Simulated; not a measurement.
AgF (Fm-3m), two-dimensional strain map

The calculation used DFT PBE+D3(BJ), scalar-relativistic, plane waves, PAW. Cutoff 420 eV, Γ-centred 16×16×16 k-points, Gaussian smearing of 0.15 eV. No spin polarisation. Energies are free energies at this smearing, counted from the undisturbed cell; pressure is positive in compression.

The undisturbed cell (as given, not relaxed at this level; it stands at 1.7 GPa):

```
Ag F
1.0
     0.00000    2.46000    2.46000
     2.46000    0.00000    2.46000
     2.46000    2.46000    0.00000
Ag F
1 1
Direct
  0.00000 0.00000 0.00000
  0.50000 0.50000 0.50000
```

The cell is strained by p along both x and y and by q along z, fractional coordinates fixed. Points are written (p, q).

Energy above the undisturbed cell in meV/atom (a dash: not computed):

```csv
p \ q,-0.080,-0.040,0.000,0.040,0.080
-0.080,316.5,221.0,161.2,126.6,109.2
-0.040,141.0,–,40.2,–,19.6
0.000,53.3,14.5,0.0,–,9.3
0.080,21.1,–,42.9,–,105.0
```

Pressure in GPa:

```csv
p \ q,-0.080,-0.040,0.000,0.040,0.080
-0.080,37.1,28.4,22.1,17.5,14.2
-0.040,20.8,–,9.4,–,3.6
0.000,10.4,5.2,1.7,–,-2.5
0.080,-0.3,–,-5.7,–,-7.8
```

Timing: 15 of the runs behind this (PBE+D3(BJ) single point; inputs of 2 atoms) needed 4.8 to 15 s of wall time each (median 12 s), on one thread (processor not recorded). The program was a development build.
